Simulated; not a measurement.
# AlP with carbon replacing P: Gradients around a point defect

Defect: carbon replacing P, cell charge -1, 54 atoms; a supercell of AlP (zinc blende type, F-43m) built from a structure deposited in the COD, with the ions relaxed around the defect (PBE).

Space group F-43m (No. 216); a = 16.3530 Å.

| site | Wyckoff | site symmetry | x | y | z |
| --- | --- | --- | --- | --- | --- |
| Al1 | 16e | .3m | 0.4289 | 0.0711 | 0.4289 |
| Al3 | 24g | 2.mm | 0.7500 | 0.0824 | 0.7500 |
| Al5 | 48h | ..m | 0.7484 | 0.9164 | 0.5836 |
| Al14 | 4d | -43m | 0.7500 | 0.7500 | 0.7500 |
| Al18 | 16e | .3m | 0.0832 | 0.5832 | 0.9168 |
| C | 4a | -43m | 0.5000 | 0.0000 | 0.5000 |
| P29 | 48h | ..m | 0.6639 | 0.0015 | 0.6639 |
| P32 | 16e | .3m | 0.8335 | 0.8335 | 0.6665 |
| P36 | 16e | .3m | 0.1667 | 0.6667 | 0.8333 |
| P42 | 24f | 2.mm | 0.0000 | 0.6673 | 0.0000 |

One atom of each set is listed; the run and its k-mesh use a cell of 54 atoms with edges of 11.56, 11.56, 11.56 Å.

The numbers come from a DFT calculation (PBE, plane waves and PAW, scalar-relativistic, 420 eV cutoff, Γ-centred 2×2×2 k-points, Fermi–Dirac smearing 0.01 eV, cell charge -1).

V_zz is the principal component of the electric field gradient with the largest magnitude, η = (V_xx − V_yy)/V_zz and C_Q = eQV_zz/h.

Moments used: Q(27Al) = 146.6 mb. A dash for C_Q marks nuclei without such a moment.

Question: What gradients do the nuclei at and around the defect feel?

Answer: The run is not spin-polarised.

```csv
site,atoms alike,distance (Å),V_zz (10²¹ V/m²),η,C_Q (MHz)
C,1,0.00,0.00,–,–
Al1,4,2.01,-3.35,0.00,-11.9
P29,12,3.79,0.91,0.67,–
Al5,12,4.50,0.36,0.27,1.29
P42,6,5.44,-0.075,0.57,–
Al3,6,5.94,0.25,0.24,0.902
P32,4,6.68,-0.031,0.00,–
Al18,4,7.08,0.043,0.00,0.153
```

The nearest sites are listed, then the nearest (where missing) and the farthest of each element: 8 of 10 sites, with |V_zz| up to 0.058 on the others.

In the pure host every site is cubic and has no gradient, so all of these come from the defect and its images; values under about 0.05 can also be noise of the relaxation.

The impurity has 4 Al at 2.01 Å.

The defect repeats with the cell of 54 atoms, so it feels its images. Al3, P32 and Al18 lie about as near to a second image as to the first, so V_zz and η there (zeros too) aren't those beside a lone defect. The relaxation keeps the site symmetry -43m of the start, so the impurity can't leave its site; a start off the site could end lower. A uniform background compensates the cell's charge.

Time and hardware: the run behind this (54 atoms in its input) took 3.1 min (wall time) on one thread of Arm Neoverse V2, with a peak memory of 1.7 GiB. Launch command: `dft run input.yaml --threads 1 --pin off --max-ram 3072MiB --backend cpu --events-out ev --progress --plain --runs-dir out`. The machine was shared, so the time is rough. The program was a development build.
